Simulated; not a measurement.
Sr3SnO:

```
CELL_PARAMETERS angstrom
5.12000 0.00000 0.00000
0.00000 5.12000 0.00000
0.00000 0.00000 5.12000
ATOMIC_POSITIONS crystal
Sn 0.00000 0.00000 0.00000
Sr 0.50000 0.50000 0.00000
Sr 0.50000 0.00000 0.50000
Sr 0.00000 0.50000 0.50000
O 0.50000 0.50000 0.50000
```

Base run:

* Program: an electronic-structure code
* Functional: revPBE
* Potentials or basis: built-in PAW
* Cutoff: 420 eV (not typed: the program's choice for these potentials)
* k mesh: 5 × 5 × 5
* Occupations: fermi-dirac, width 0.05 eV
* Spin: no spin polarisation

Its results: band gap on the k mesh none (metal or under the smearing width); pressure 2.8 GPa.

Task: After a change of settings the same cell gave: band gap on the k mesh none (metal or under the smearing width); pressure 0.8 GPa. Which change was it?
A. functional from revPBE to LDA; occupations from fermi-dirac, width 0.05 eV to gaussian, width 0.1 eV
B. functional from revPBE to RPBE
C. functional from revPBE to r2SCAN; cutoff from 420 eV (not typed: the program's choice for these potentials) to 500 eV (not typed: the program's choice for these potentials)
D. functional from revPBE to BLYP

Result: C.

Caveats: spin-orbit coupling is left out, which moves the levels of the heavy elements; the PAW data sets come from PBE, with cores solved anew for the run's functional, which leaves a small shift of forces and pressure.

Runs at the PBE level aren't shown here.

Wall times with 5 atoms in the input: LDA single point, 3.9 s; BLYP band structure, 13 s; RPBE band structure, 17 s; revPBE band structure, 19 s; r2SCAN band structure, 25 s. They ran on 2 threads of Intel Xeon at 2.5 GHz (Skylake/Cascade Lake). The times give a sense of scale, and aren't a controlled comparison. The hosts were shared, and the program was a development build.
